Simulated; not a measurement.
**Two runs on ThTe**

The cell comes from COD entry 1539714, which wasn't checked; take it as a given geometry. The listed cell was then made from it by scaling, straining or moving an atom.

First run: DFT, PBE, all-electron LAPW, scalar-relativistic.

Command: `dft run input.yaml --threads 1 --pin off --max-ram 2048MiB --backend cpu --events-out ev --progress --plain --runs-dir out` The run took about 44 s on 1 thread of a shared machine.

```yaml
crystal:
  lattice:
    - [3.93773261, 0.0, 0.0]
    - [0.0, 3.93773261, 0.0]
    - [0.0, 0.0, 3.93773261]
  atoms:
    - { symbol: Th, position: [0.5, 0.5, 0.5] }
    - { symbol: Te, position: [0.0, 0.0, 0.0] }
kpoints:
  mp_grid: { grid: [9, 9, 9] }
scf:
  occupations: { method: fermi_dirac, width: 0.05 }
hamiltonian:
  xc: pbe
  pseudopotentials: { kind: all_electron, lapw: { basis_error: 0.001 } }
output:
  forces: true
  stress: true
relax:
  f_tol: 0.005
  max_steps: 80
  cell: {}
```

Result: converged; relaxed volume 28.634 Å³/atom; 33 SCF iterations in all.

No spin–orbit coupling, which matters for the heavy atoms here.

The input is then changed:

```diff
@@ -21,3 +21,4 @@
   max_steps: 80
   cell: {}
+accuracy: high
```

Q: Predict the outcome of the changed run.

A: It converged; energy at zero smearing 0.0 meV/atom from the first run; relaxed volume 28.634 Å³/atom; 33 SCF iterations in all.

The results part of its log:

```
basis re-selected at this cell: Δ(F+E_penalty+E_count) = -2.035e-6 eV, ΔP = -0.000 GPa vs the last step (what re-selecting the basis moved, after the strain that the cell walked since its last selection, with what the two solves' SCF thresholds leave and, on support functions, any second-order correction that the steps lacked; it is no measure of the basis error at this ecutwfc). This SCF's stress stands 1.44e-2 GPa from its target on what of the cell is left free (relax.cell.stress_tol is 5.00e-2 GPa) and its largest allowed force component is 1.44e-31 eV/Å (relax.f_tol is 5.00e-3 eV/Å): within both
SCF converged after 2 iterations
Free energy (F): -904189.347509 eV
Harris-Foulkes:  -904189.347509 eV  (|F-HF|=3.14e-9)
Internal energy: -904189.335539 eV  (E = F + TS)
E sigma→0 (E₀):  -904189.341524 eV
Entropy (-TS):   -0.011970 eV (-5.985 meV/atom)
Fermi energy:    19.532219 eV
--- Per-component energies (eV) ---
  E_band       = -3044.402303
  E_kinetic    = 1054141.967989
  E_xc         = -17231.287919
  E_electrostatic = -1941100.015609  (all electrons and nuclei)
  E_smearing   = -0.011970  (= −TS)
  E_closure    = 0.000000  (closes the sum)
  E_atoms      = -904176.818431  (free atoms, spherical and without spin; not in F)
  Σ components = -904189.347509   (vs F -904189.347509, Δ=0.00e0)
  Basis errors (estimates in eV, not in F): energy 4.3e-4 per atom: plane waves 3.9e-4 (2.1e-4 summed), levels above the bands 3.7e-18, relativity 1.9e-8, radial functions 3.3e-5, core shells 8.4e-8; eigenvalues (radial functions only) 7.6e-7; not estimated: angular momenta, meshes, grids; target (lapw.basis_error) 1.0e-3; muffin-tin radii Te 1.622 Å, Th 1.616 Å
--- Forces (eV/Å), atoms counted from 1 ---
  atom   1  Th    -0.00000000    -0.00000000     0.00000000
  atom   2  Te     0.00000000    -0.00000000    -0.00000000
  max |Σ_I F_I| component: 1.73e-31 eV/Å
--- Stress (GPa, compression-positive) ---
       -0.014383      -0.000000      -0.000000
       -0.000000      -0.014383      -0.000000
       -0.000000      -0.000000      -0.014383
  P = ⅓ Tr σ = -0.0144 GPa (-0.144 kbar)
--- Relaxed structure (4 steps of the walk, 4 accepted, 1 SCFs on fresh bases) ---
  F+E_penalty+E_count = -904189.34750893 eV   max|allowed force component| = 1.438e-31 eV/Å   (the final SCF, on the basis selected at the relaxed cell)
  cell:  # Å, volume = 57.2682 Å³
    - [3.854526941423181, 6.259272319258516e-34, 1.1716073828355684e-33]
    - [6.259272319258516e-34, 3.854526941423181, -3.851859888774472e-34]
    - [1.1716073828355684e-33, -2.5679065925163143e-34, 3.8545269414231815]
  atoms:
    - { symbol: Th, position: [0.5, 0.5, 0.5] }
    - { symbol: Te, position: [-2.6085129152701138e-34, 2.0379007150547687e-36, -6.950474636555905e-49] }
```
